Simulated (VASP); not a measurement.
The system is InTe.

```
In Te
1.0
    -4.30882    4.30882    3.60054
     4.30882   -4.30882    3.60054
     4.30882    4.30882   -3.60054
In Te
4 4
Direct
  0.75000 0.75000 0.00000
  0.25000 0.25000 0.00000
  0.25000 0.75000 0.50000
  0.75000 0.25000 0.50000
  0.67918 0.17918 0.85835
  0.17918 0.32082 0.50000
  0.82082 0.67918 0.50000
  0.32082 0.82082 0.14165
```

The cell is a database's computed one.

```yaml
Program: VASP 6.6.1
Task: relaxation of cell and atoms
Functional: LDA
Potentials_or_basis: VASP PAW LDA potentials, release 64 (In_d, Te)
Cutoff: 600 eV
k_mesh: 6 × 6 × 6
Occupations: gaussian, width 0.03 eV
Spin: no spin polarisation
```

At the start: pressure -2.7 GPa; volume 33.42 Å³/atom.

Task: How do energy, volume and symmetry change on relaxing?

Result: Over 14 steps the energy falls by 37.4 meV/atom and the volume is 29.51 Å³/atom (-11.7 %); space group I4/mcm (No. 140, to 0.05 Å).

The path:
| step | energy change (eV) | largest force (eV/Å) | pressure (GPa) | volume (Å³) |
| --- | --- | --- | --- | --- |
| 1 | 0.0000 | 0.0114 | -2.72 | 267.39 |
| 2 | -0.1610 | 0.6328 | 0.57 | 246.04 |
| 3 | -0.1665 | 0.5264 | 0.00 | 249.11 |
| 4 | -0.2138 | 0.4169 | 0.01 | 246.09 |
| 5 | -0.2912 | 0.1339 | 0.26 | 237.17 |
| 6 | -0.2953 | 0.0474 | 0.36 | 234.57 |
| 7 | -0.2943 | 0.0822 | -0.52 | 238.36 |
| 8 | -0.2979 | 0.0146 | -0.06 | 236.30 |
| 9 | -0.2979 | 0.0135 | -0.04 | 236.26 |
| 10 | -0.2986 | 0.0006 | -0.02 | 236.11 |
| 11 | -0.2989 | 0.0125 | 0.00 | 235.98 |
| 12 | -0.2989 | 0.0157 | 0.02 | 235.95 |
| 13 | -0.2989 | 0.0172 | 0.01 | 235.94 |
| 14 | -0.2989 | 0.0079 | -0.05 | 236.05 |

Final structure:
```cif
data_structure
_symmetry_space_group_name_H-M 'P 1'
_symmetry_Int_Tables_number 1
_cell_length_a 6.7792
_cell_length_b 6.7792
_cell_length_c 6.7792
_cell_angle_alpha 105.509
_cell_angle_beta 105.509
_cell_angle_gamma 117.724
_cell_volume 236.05
loop_
_atom_site_label
_atom_site_type_symbol
_atom_site_fract_x
_atom_site_fract_y
_atom_site_fract_z
_atom_site_occupancy
In1 In 0.75000 0.75000 0.00000 1
In2 In 0.25000 0.25000 0.00000 1
In3 In 0.25000 0.75000 0.50000 1
In4 In 0.75000 0.25000 0.50000 1
Te1 Te 0.68946 0.18946 0.87892 1
Te2 Te 0.18946 0.31054 0.50000 1
Te3 Te 0.81054 0.68946 0.50000 1
Te4 Te 0.31054 0.81054 0.12108 1
```

The LDA cell relaxation behind this (8 atoms in its input) took 38 min of wall time on 2 MPI ranks of Intel Xeon Platinum 8488C (Sapphire Rapids). Launch command: `mpirun -np 2 vasp_std > vasp.out`. The host was shared with other jobs, which can slow a run.
